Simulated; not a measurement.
## LiScW2O8: ¹⁷O NMR of the central transition

Cell: a Materials Project structure (computed, not necessarily an observed phase), atoms as given.

```cif
data_LiScW2O8
_symmetry_space_group_name_H-M 'C2/c'
_symmetry_Int_Tables_number 15
_cell_length_a 9.6661
_cell_length_b 11.6083
_cell_length_c 5.0747
_cell_angle_alpha 90.000
_cell_angle_beta 91.302
_cell_angle_gamma 90.000
loop_
_atom_site_label
_atom_site_type_symbol
_atom_site_symmetry_multiplicity
_atom_site_Wyckoff_symbol
_atom_site_fract_x
_atom_site_fract_y
_atom_site_fract_z
Li Li 4 e 0.5000 0.8329 0.2500
Sc Sc 4 e 0.5000 0.3318 0.2500
W W 8 f 0.2532 0.0862 0.2473
O9 O 8 f 0.3784 0.3172 0.9033
O13 O 8 f 0.8593 0.9432 0.4351
O17 O 8 f 0.3770 0.1899 0.3868
O21 O 8 f 0.6472 0.9487 0.0646
```

One atom of each set is listed; the run and its k-mesh use a cell of 24 atoms with edges of 7.55, 7.55, 5.07 Å.

Computed with an electronic-structure code: DFT, r2SCAN, plane waves and PAW, scalar-relativistic, 500 eV cutoff, Γ-centred 3×3×5 k-points, Fermi–Dirac smearing 0.02 eV.

¹⁷O has I = 5/2 and Q = -25.58 mb (Pyykkö 2018); at 9.4 T its Larmor frequency is ν₀ = 54.3 MHz. Only the quadrupole interaction is simulated: positions count from each site's isotropic chemical shift, and J coupling is left out, as are shift anisotropy and dipolar coupling, which fast spinning averages.

(1) Give C_Q, η, the quadrupolar product P_Q = |C_Q|(1 + η²/3)^½, the second-order isotropic shift and the breadth of the pattern (fast magic-angle spinning) for each O site.

Results:

(1) 

| site | first shell | C_Q (MHz) | η | P_Q (MHz) | δ_QIS (ppm) | breadth (kHz) |
| --- | --- | --- | --- | --- | --- | --- |
| O9 | 1 W at 1.85 Å, 1 Sc at 2.10 Å, 1 Li at 2.25 Å | 1.08 | 0.92 | 1.23 | -3.06 | 0.369 |
| O13 | 2 W at 1.99–2.18 Å, 1 Sc at 2.11 Å; also 1 Sc at 3.33 Å | 2.29 | 0.59 | 2.42 | -11.9 | 1.50 |
| O17 | 1 W at 1.83 Å, 1 Sc at 2.16 Å, 1 Li at 2.19 Å | 0.887 | 0.77 | 0.970 | -1.92 | 0.237 |
| O21 | 2 W at 1.91–2.08 Å, 1 Li at 2.19 Å; also 1 Li at 3.30 Å | 1.71 | 0.63 | 1.81 | -6.71 | 0.841 |

δ_QIS = −(ν_Q²/30ν₀²)[I(I+1) − 3/4](1 + η²/3) × 10⁶ ppm with ν_Q = 3|C_Q|/[2I(2I−1)]; it falls as 1/B₀² in ppm, and the breadth as 1/B₀ in kHz.

At O13 V_zz stands upright on the plane through its three neighbours (within 12°).

At this cell the r2SCAN pressure is -11 GPa, so with r2SCAN the cell would shrink if it were relaxed. The entry's cell may itself be off. The largest force is 1.6 eV/Å, so the atoms aren't at the calculated equilibrium and relaxing them would move these values. Without spin–orbit coupling the gradients at and beside W can be off by some per cent, at some sites by more.

The run behind this (24 atoms in its input) took 2.2 min of wall time on one thread of Arm Neoverse V1. The command was `dft run input.yaml --threads 1 --pin off --max-ram 2560MiB --backend cpu --events-out ev --progress --plain --runs-dir out`. The host was shared, and the program was a development build.
